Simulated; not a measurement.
# TlBr: how the settings move a relaxation

Question: which choices in the input matter for TlBr?

Program: an electronic-structure code. Level of theory: reference: DFT, PBEsol, PAW with the program's default frozen-core files, scalar-relativistic; relaxation of cell and atoms. These are calculated values, not measurements.

### 1 The starting structure

Symmetry: Fm-3m, No. 225, cubic system. The conventional cell has a = 6.684 Å, b = 6.684 Å, c = 6.684 Å, α = 90.00°, β = 90.00°, γ = 90.00°. Tl (site symmetry m-3m) has 6 Br at 3.34 Å as nearest neighbours. Br (site symmetry m-3m) has 6 Tl at 3.34 Å as nearest neighbours.

Coordinates:

```xyz
2
Lattice="0.0000 3.3420 3.3420 3.3420 0.0000 3.3420 3.3420 3.3420 0.0000" Properties=species:S:1:pos:R:3 pbc="T T T"
Tl    0.0000    0.0000    0.0000
Br    3.3420    3.3420    3.3420
```

### 2 The reference run

Contents of input.yaml:

```yaml
crystal:
  lattice:
    - [0.0, 3.3420417635, 3.3420417635]
    - [3.3420417635, 0.0, 3.3420417635]
    - [3.3420417635, 3.3420417635, 0.0]
  atoms:
    - { symbol: Tl, position: [0.0, 0.0, 0.0] }
    - { symbol: Br, position: [0.5, 0.5, 0.5] }
kpoints:
  mp_grid: { grid: [12, 12, 12] }
scf:
  occupations: { method: fermi_dirac, width: 0.05 }
hamiltonian:
  xc: pbesol
  pseudopotentials: { kind: paw }
relax:
  f_tol: 0.002
  max_steps: 80
  cell: {}
output:
  forces: true
  stress: true
```

Started as:

```
$ dft run input.yaml --threads 1 --pin off --max-ram 2560MiB --backend cpu --events-out ev --progress --plain --runs-dir out
```

From the output:

```text
[...]
Basis set: ecut = 420 eV, 1459 PW (Γ), exchange–correlation on 64×64×64 points (8 copies of the dense FFT grid, shifted against one another)
[...]
k-points: 72 of 1728
[...]
SCF iter   1: F=—  HF=-14033.688867 eV  |F-HF|=—  |Δ(HF+E_count)|=         —  Δρ=1.83e-3  dr2=3.32e-3  ethr=1.77e-3  ⟨swp⟩=6.1  Hψ=5624  notcnv=0
preconditioner: auto → none  [insulator: Δε(μ)=2.021 eV  Ē_g=12.550 eV  σ=0.050 eV  W_gap=1.00  n_scr=14 (ndim 8)  ℏωp=19.2 eV  f_vac=0.061  D(μ)=0.00/eV (n_scr^D=0)  ε∞_Penn≈3.3]
SCF iter   2: F=—  HF=-14033.686310 eV  |F-HF|=—  |Δ(HF+E_count)|=   2.56e-3  Δρ=6.51e-4  dr2=4.65e-4  ethr=1.66e-5  ⟨swp⟩=2.0  Hψ=2580  notcnv=0
[...]
relax step   1: F+E_penalty+E_count = -14033.68641353 eV  Δ(F+E_penalty+E_count) = +0.000e0 eV  max|allowed force component| = 2.531e-30 eV/Å  Δτ_max = 0.0000 Å  P = -1.025 GPa  Ω = 74.656 Å³  (6 SCF iters, dr2 threshold 1.00e-7 eV, accepted)
[...]
Basis set: ecut = 420 eV, 1411 PW (Γ), exchange–correlation on 64×64×64 points (8 copies of the dense FFT grid, shifted against one another)
[...]
relax step   2: F+E_penalty+E_count = -14033.69788211 eV  Δ(F+E_penalty+E_count) = -1.147e-2 eV  max|allowed force component| = 8.940e-30 eV/Å  Δτ_max = 0.0000 Å  P = -0.484 GPa  Ω = 72.314 Å³  energy of the carried Pulay correction = +2.994e-4 eV  (5 SCF iter
[...]
Basis set: ecut = 420 eV, 1363 PW (Γ), exchange–correlation on 64×64×64 points (8 copies of the dense FFT grid, shifted against one another)
[...]
relax step   3: F+E_penalty+E_count = -14033.70082334 eV  Δ(F+E_penalty+E_count) = -2.941e-3 eV  max|allowed force component| = 6.179e-30 eV/Å  Δτ_max = 0.0000 Å  P = +0.066 GPa  Ω = 70.340 Å³  energy of the carried Pulay correction = +5.647e-4 eV  (5 SCF iter
[...]
relax step   4: F+E_penalty+E_count = -14033.70083651 eV  Δ(F+E_penalty+E_count) = -1.317e-5 eV  max|allowed force component| = 3.221e-30 eV/Å  Δτ_max = 0.0000 Å  P = -0.004 GPa  Ω = 70.571 Å³  energy of the carried Pulay correction = +5.330e-4 eV  (4 SCF iter
[...]
SCF iter   5: F=—  HF=-14033.700293 eV  |F-HF|=—  |Δ(HF+E_count)|=  4.73e-11  Δρ=4.32e-7  dr2=3.15e-11  ethr=3.25e-12  ⟨swp⟩=2.4  Hψ=1581  notcnv=0
SCF iter   6: F=-14033.700293 eV  HF=-14033.700293 eV  |F-HF|=3.64e-12  |Δ(HF+E_count)|=  6.73e-11  Δρ=4.76e-8  dr2=3.88e-13  ethr=1.00e-12  ⟨swp⟩=6.0  Hψ=4453  notcnv=0
[...]
relax step   5: F+E_penalty+E_count = -14033.70029280 eV  Δ(F+E_penalty+E_count) = +5.437e-4 eV  max|allowed force component| = 3.188e-30 eV/Å  Δτ_max = 0.0000 Å  P = -0.004 GPa  Ω = 70.571 Å³  stress off target by 4.20e-3 GPa  SCF on the basis re-selected at 
[...]
SCF converged after 6 iterations
Free energy (F): -14033.700293 eV
[...]
E sigma→0 (E₀):  -14033.700293 eV
Fermi energy:    5.170731 eV
[...]
  P = ⅓ Tr σ = -0.0042 GPa (-0.042 kbar)
--- Relaxed structure (4 steps of the walk, 4 accepted, 1 SCFs on fresh bases) ---
[...]
```

Run time: 14 s. Hardware: 1 thread of Arm Neoverse V2, shared host; peak memory 0.38 GiB.

### 3 The same system, input altered

Changes to input.yaml since step 2:

```diff
@@ -9,5 +9,5 @@
 kpoints:
-  mp_grid: { grid: [12, 12, 12] }
+  mp_grid: { grid: [6, 6, 6] }
 scf:
-  occupations: { method: fermi_dirac, width: 0.05 }
+  occupations: { method: fixed }
 hamiltonian:
@@ -22 +22,7 @@
   stress: true
+  write_density: true
+  write_potential: true
+  elf: true
+  volumetric_format: npy
+basis:
+  xc_grid: 2
```

Started as:

```
$ dft run input.yaml --threads 1 --pin off --max-ram 2560MiB --backend cpu --events-out ev --progress --plain --runs-dir out
```

Output, shortened:

```text
[...]
Pseudopotentials: kind: paw
Pseudopotential: Tl, paw, valence charge 13, recommended cutoff 420 eV (normal), Tl.paw
Pseudopotential: Br, paw, valence charge 7, recommended cutoff 420 eV (normal), Br.paw
Functional definition: PBEsol
[...]
Crystal: 2 atoms, lattice volume = 74.656 Å³
Basis set: ecut = 420 eV, 1459 PW (Γ), exchange–correlation on 64×64×64 points (8 copies of the dense FFT grid, shifted against one another)
Bands: 14, of which v1, the nominal top of the filled ones, is band 10 counted from 1 (9 counted from 0)
Symmetry: 48 space group operations
Space group: Fm-3m (ITA 225), of the structure as read, at distance tolerance 4.2e-5 Å
k-points: 16 of 216
[...]
SCF iter   1: F=—  HF=-14033.689020 eV  |F-HF|=—  |Δ(HF+E_count)|=         —  Δρ=1.82e-3  dr2=3.23e-3  ethr=1.77e-3  ⟨swp⟩=4.9  Hψ=1031  notcnv=0  defer=18
[...]
relax step   1: F+E_penalty+E_count = -14033.68631564 eV  Δ(F+E_penalty+E_count) = +0.000e0 eV  max|allowed force component| = 3.287e-30 eV/Å  Δτ_max = 0.0000 Å  P = -1.023 GPa  Ω = 74.656 Å³  (6 SCF iters, dr2 threshold 1.00e-7 eV, accepted)
[...]
relax step   4: F+E_penalty+E_count = -14033.70066317 eV  Δ(F+E_penalty+E_count) = -1.590e-5 eV  max|allowed force component| = 7.231e-30 eV/Å  Δτ_max = 0.0000 Å  P = +0.002 GPa  Ω = 70.564 Å³  energy of the carried Pulay correction = +5.333e-4 eV  (4 SCF iters, dr2 threshold 1.09e-8 eV, accepted)
[...]
relax step   5: F+E_penalty+E_count = -14033.70012108 eV  Δ(F+E_penalty+E_count) = +5.421e-4 eV  max|allowed force component| = 2.630e-29 eV/Å  Δτ_max = 0.0000 Å  P = +0.002 GPa  Ω = 70.564 Å³  stress off target by 1.89e-3 GPa  SCF on the basis re-selected at this cell (its energy is not [...]
SCF converged after 6 iterations
Free energy (F): -14033.700121 eV
[...]
E sigma→0 (E₀):  -14033.700121 eV
Fermi energy:    4.250438 eV
[...]
--- Forces (eV/Å), atoms counted from 1 ---
  atom   1  Tl    -0.00000000    -0.00000000    -0.00000000
  atom   2  Br     0.00000000    -0.00000000    -0.00000000
[...]
--- Stress (GPa, compression-positive) ---
        0.001892       0.000000      -0.000000
       -0.000000       0.001892       0.000000
       -0.000000       0.000000       0.001892
  P = ⅓ Tr σ = 0.0019 GPa (0.019 kbar)
--- Band table (eV; the first three rows and the last of 16) ---
  k-point 0: bands = ["-9.8996", "-5.8361", "-5.8361", "-5.8361", "-5.8311", "-5.8311", "-0.1158", "2.3514", "2.3514", "2.3514", "10.4481", "10.4481", "10.4481", "12.1468"]
[...]
--- Relaxed structure (4 steps of the walk, 4 accepted, 1 SCFs on fresh bases) ---
  F+E_penalty+E_count = -14033.70012108 eV   max|allowed force component| = 2.630e-29 eV/Å   (the final SCF, on the basis selected at the relaxed cell)
  cell:  # Å, volume = 70.5645 Å³
    - [2.579532066048063e-34, 3.2798356918239535, 3.2798356918239535]
    - [3.2798356918239535, -1.054565654544517e-33, 3.2798356918239535]
    - [3.2798356918239535, 3.2798356918239535, -8.730430284331445e-34]
  atoms:
    - { symbol: Tl, position: [1.500712114981188e-36, -6.302990883127905e-36, -1.4106693881305242e-35] }
    - { symbol: Br, position: [0.49999999999999994, 0.49999999999999994, 0.49999999999999994] }
```

It took 4.4 s on 1 thread of Arm Neoverse V2, shared host; peak memory 0.31 GiB.

### 4 A look at that input

This run ends as converged. That alone doesn't make the input a sound one.

Fixed occupations are right only where a gap separates filled from empty bands at every k-point. This system has one (1.84 eV on the mesh), so they are sound here.

The occupations need no remedy; a run with other occupations serves as a check.

Changing the k-point mesh and smearing hardly moves the energy: +0.1 meV/atom.

### 5 Changing settings: mp_grid.grid [6, 6, 6], occupations.method tetrahedron_uncorrected, width left out

Changes to input.yaml since step 2:

```diff
@@ -9,5 +9,5 @@
 kpoints:
-  mp_grid: { grid: [12, 12, 12] }
+  mp_grid: { grid: [6, 6, 6] }
 scf:
-  occupations: { method: fermi_dirac, width: 0.05 }
+  occupations: { method: tetrahedron_uncorrected }
 hamiltonian:
```

Started as:

```
$ dft run input.yaml --threads 1 --pin off --max-ram 2560MiB --backend cpu --events-out ev --progress --plain --runs-dir out
```

Output, shortened:

```text
Warning: relax: with tetrahedron occupations the Hellmann–Feynman forces and the energy need not agree along the walk (scf.occupations.method in the input reference, under Limitations); prefer a smearing scheme for the relaxation and re-run the relaxed geometry with tetrahedron [...]
[... 4 set-up lines as earlier in the session ...]
[...]
Crystal: 2 atoms, lattice volume = 74.656 Å³
Basis set: ecut = 420 eV, 1459 PW (Γ), exchange–correlation on 64×64×64 points (8 copies of the dense FFT grid, shifted against one another)
Bands: 14, of which v1, the nominal top of the filled ones, is band 10 counted from 1 (9 counted from 0)
[... 2 set-up lines as earlier in the session ...]
k-points: 16 of 216
[...]
  atom   1  Tl    -0.00000000     0.00000000    -0.00000000
  atom   2  Br     0.00000000    -0.00000000     0.00000000
[...]
--- Stress (GPa, compression-positive) ---
        0.001892      -0.000000      -0.000000
       -0.000000       0.001892      -0.000000
       -0.000000      -0.000000       0.001892
  P = ⅓ Tr σ = 0.0019 GPa (0.019 kbar)
--- Band table (eV; the first three rows and the last of 16) ---
  k-point 0: bands = ["-9.8996", "-5.8361", "-5.8361", "-5.8361", "-5.8311", "-5.8311", "-0.1158", "2.3514", "2.3514", "2.3514", "10.4481", "10.4481", "10.4481", "12.1468"]
[...]
--- Relaxed structure (4 steps of the walk, 4 accepted, 1 SCFs on fresh bases) ---
  F+E_penalty+E_count = -14033.70012108 eV   max|allowed force component| = 1.150e-30 eV/Å   (the final SCF, on the basis selected at the relaxed cell)
  cell:  # Å, volume = 70.5645 Å³
    - [-1.9734427090442207e-34, 3.279835717251513, 3.279835717251513]
    - [3.279835717251513, 1.3375351834665304e-34, 3.279835717251513]
    - [3.279835717251513, 3.279835717251513, 9.172683637746322e-34]
  atoms:
    - { symbol: Tl, position: [9.304415113344763e-36, -5.40256361419761e-36, -1.7408260534648754e-35] }
    - { symbol: Br, position: [0.5, 0.5, 0.5] }
```

It took 4.2 s on 1 thread of Arm Neoverse V2, shared host; peak memory 0.31 GiB.

Changing the k-point mesh and smearing hardly moves the energy: +0.1 meV/atom. Cost: 4.2 s against 14 s.

### 6 The same system, input altered

Changes to input.yaml since step 2:

```diff
@@ -9,5 +9,6 @@
 kpoints:
-  mp_grid: { grid: [12, 12, 12] }
+  mp_grid: { grid: [6, 6, 6] }
 scf:
-  occupations: { method: fermi_dirac, width: 0.05 }
+  occupations: { method: fixed }
+  algorithm: density_mixing
 hamiltonian:
@@ -22 +23,7 @@
   stress: true
+  write_density: true
+  write_potential: true
+  elf: true
+  volumetric_format: npy
+basis:
+  ecutwfc: "18.4 Ry"
```

Started as:

```
$ dft run input.yaml --threads 1 --pin off --max-ram 2560MiB --backend cpu --events-out ev --progress --plain --runs-dir out
```

Output, shortened:

```text
Warning: basis.ecutwfc = 250.34475346308957 eV is below the records' recommended 420 eV, and the density's cutoff is lower with it unless basis.ecutrho_ratio is high enough to keep the records' density cutoff: compare with a run at a higher cutoff
[...]
[... 4 set-up lines as earlier in the session ...]
[...]
Crystal: 2 atoms, lattice volume = 74.656 Å³
Basis set: ecut = 250.34475346308957 eV, 645 PW (Γ), exchange–correlation on 50×50×50 points (8 copies of the dense FFT grid, shifted against one another)
Bands: 14, of which v1, the nominal top of the filled ones, is band 10 counted from 1 (9 counted from 0)
[... 2 set-up lines as earlier in the session ...]
k-points: 16 of 216
[...]
  atom   2  Br     0.00000000     0.00000000    -0.00000000
[...]
--- Stress (GPa, compression-positive) ---
       -0.028539      -0.000000      -0.000000
       -0.000000      -0.028539       0.000000
       -0.000000      -0.000000      -0.028539
  P = ⅓ Tr σ = -0.0285 GPa (-0.285 kbar)
--- Band table (eV; the first three rows and the last of 16) ---
  k-point 0: bands = ["-9.8262", "-6.0661", "-6.0661", "-6.0661", "-6.0641", "-6.0641", "-0.1438", "2.3322", "2.3322", "2.3322", "10.4415", "10.4415", "10.4415", "12.1713"]
[...]
--- Relaxed structure (10 steps of the walk, 9 accepted, 5 SCFs on fresh bases) ---
  F+E_penalty+E_count = -14032.85541547 eV   max|allowed force component| = 6.409e-31 eV/Å   (the final SCF, on the basis selected at the relaxed cell)
  cell:  # Å, volume = 70.7484 Å³
    - [3.257853499312627e-33, 3.2826823279485264, 3.2826823279485264]
    - [3.2826823279485264, 6.026869726879305e-33, 3.2826823279485264]
    - [3.2826823279485264, 3.2826823279485264, 4.8071650522849336e-33]
  atoms:
    - { symbol: Tl, position: [4.609915020957947e-47, -5.933858046962155e-47, -4.466601600617285e-47] }
    - { symbol: Br, position: [0.5, 0.5, 0.5] }
```

Run time: 6.5 s. Hardware: 1 thread of Arm Neoverse V2, shared host; peak memory 0.28 GiB.

### 7 Can this result be trusted?

The run converged and reported no error, with warnings (cutoff below recommended). Its log warns: «basis.ecutwfc = 250.34475346308957 eV is below the records' recommended 420 eV ...»

Fixed occupations are right only where a gap separates filled from empty bands at every k-point. This system has one (1.88 eV on the mesh), so they are sound here.

The occupations need no remedy; a run with other occupations serves as a check.

Changing the k-point mesh, smearing, solver and cutoff moves the energy by +422.4 meV/atom (σ→0 values), and the gap on the mesh goes from 1.84 to 1.88 eV and the final volume goes from 70.57 to 70.75 Å³. More than one kind of setting changed, and this run alone doesn't tell their shares apart. A gap read on a mesh depends on which points the mesh holds, and a coarse mesh shifts the density too. The log warns that the cutoff is under what these potentials recommend, so the shift holds truncation error.

### 8 All runs together

```tsv
run	ending	energy change	pressure (GPa)	gap (eV)	force (eV/Å)	cycles	time
reference	converged	0	0.0	1.84	0.00	26	14 s
1: mp_grid.grid [6, 6, 6], occupations.method fixed, xc_grid 2	converged	+0.1 meV/atom (σ→0)	0.0	1.84	0.00	26	4.4 s
2: mp_grid.grid [6, 6, 6], occupations.method tetrahedron_uncorrected, width left out	converged	+0.1 meV/atom (σ→0)	0.0	1.84	0.00	26	4.2 s
3: mp_grid.grid [6, 6, 6], occupations.method fixed, scf.algorithm density_mixing, ecutwfc 18.4 Ry	converged	+422.4 meV/atom (σ→0)	0.0	1.88	0.00	84	6.5 s
```

Times don't compare one to one where runs were asked for different outputs or read a saved state (see the inputs); cycles may leave out searches for a lower state.

What this shows: Of the converged runs whose energies compare with the reference's, «mp_grid.grid [6, 6, 6], occupations.method fixed, scf.algorithm density_mixing, ecutwfc 18.4 Ry» moves the energy most (+422.4 meV/atom). Run 3 ran under the cutoff that the potentials recommend, as the log warns, so basis error is mixed into its values. The gap of the reference lacks spin-orbit coupling, though the cell holds Tl.

These are semilocal Kohn-Sham gaps, which aren't the measured quantity. Such gaps usually fall short of the measured ones; spin-orbit coupling, left out here, narrows gaps with Tl, so the two errors partly cancel.
